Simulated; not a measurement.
Does relaxation matter for the field gradients of GeS₂?

Start: a COD entry.

Space group Fdd2 (No. 43); a = 11.6600, b = 22.3400, c = 6.8600 Å.

```
site  Wyckoff  site symmetry       x       y       z
 Ge1       8a            ..2  0.0000  0.0000  0.0000
 Ge3      16b              1  0.6250  0.8610  0.5000
  S7      16b              1  0.5220  0.4200  0.8170
 S11      16b              1  0.6520  0.5140  0.1830
 S15      16b              1  0.5620  0.3750  0.2780
```

One atom of each set is listed; the run and its k-mesh use a cell of 18 atoms with edges of 11.68, 6.76, 12.60 Å.

All values are calculated (DFT, PBE, plane waves and PAW, scalar-relativistic, 420 eV cutoff, Γ-centred 5×5×5 k-points, Fermi–Dirac smearing 0.02 eV), not measured.

The largest force at the start is 3.2 eV/Å. Relaxing the ions at fixed cell moves them by 0.349 Å at most (atom 9, S) and 0.243 Å rms. End positions:

Ge1 (0.0000, 0.0000, 0.9940)
Ge3 (0.6230, 0.8611, 0.5126)
S7 (0.5470, 0.4246, 0.7935)
S11 (0.6629, 0.5186, 0.1576)
S15 (0.5586, 0.3718, 0.3173)

| site | moved (Å) | first shell before | first shell after | V_zz before (10²¹ V/m²) | η before |
| --- | --- | --- | --- | --- | --- |
| Ge1 | 0.041 | 4 S at 2.19–2.20 Å | 4 S at 2.24–2.25 Å | -2.06 | 0.04 |
| Ge3 | 0.089 | 4 S at 2.07–2.24 Å | 4 S at 2.23–2.25 Å | -4.05 | 0.90 |
| S7 | 0.349 | 2 Ge at 2.18–2.20 Å, angle 103° | 2 Ge at 2.24–2.25 Å, angle 99° | -17.50 | 0.73 |
| S11 | 0.239 | 2 Ge at 2.19–2.24 Å, angle 98° | 2 Ge at 2.23–2.25 Å, angle 100° | -19.02 | 0.50 |
| S15 | 0.281 | 2 Ge at 2.07–2.21 Å, angle 107° | 2 Ge at 2.23 Å, angle 101° | -16.24 | 0.83 |

Question: What are V_zz and η after the relaxation?

Answer: 

| site | V_zz after | η after | change of V_zz |
| --- | --- | --- | --- |
| Ge1 | -2.23 | 0.04 | -0.17 |
| Ge3 | -1.51 | 0.24 | – |
| S7 | -18.94 | 0.41 | -1.44 |
| S11 | -20.2 | 0.42 | -1.21 |
| S15 | -19.29 | 0.36 | -3.05 |

The largest change of V_zz along a kept axis is on S15, from -16.24 to -19.29. The whole tensor moves most on S7, by 10.43 along its most changed direction. In per cent, |V_zz| changes by +8 on Ge, +6 to +19 on S (all sites that start above 0.5, bar those whose gradient vanishes or changes sign or whose main axis turns by over 40°). Where |V_zz| stays above 0.1 and the axes keep their order, η moves most on S15, from 0.83 to 0.36. On Ge3 the largest principal value lies along another axis in the second run, so the two V_zz can't be compared directly. Forces this large mark an entry whose positions are poorly determined or wrongly transcribed.

Before: The database positions are far from the calculated equilibrium, so these values describe the entry as written and may be far from the real compound's.
After: The database positions were far from equilibrium, so the relaxed structure may not be the compound's real one.

Of two timed runs behind this (inputs of 18 atoms), the shorter took 3 min of wall time and the longer 9.4 min, on one thread of Arm Neoverse V2. Launch command: `dft run input.yaml --threads 1 --pin off --max-ram 3072MiB --backend cpu --events-out ev --progress --plain --runs-dir out`. The hosts were shared, so the times are rough. The program was a development build.
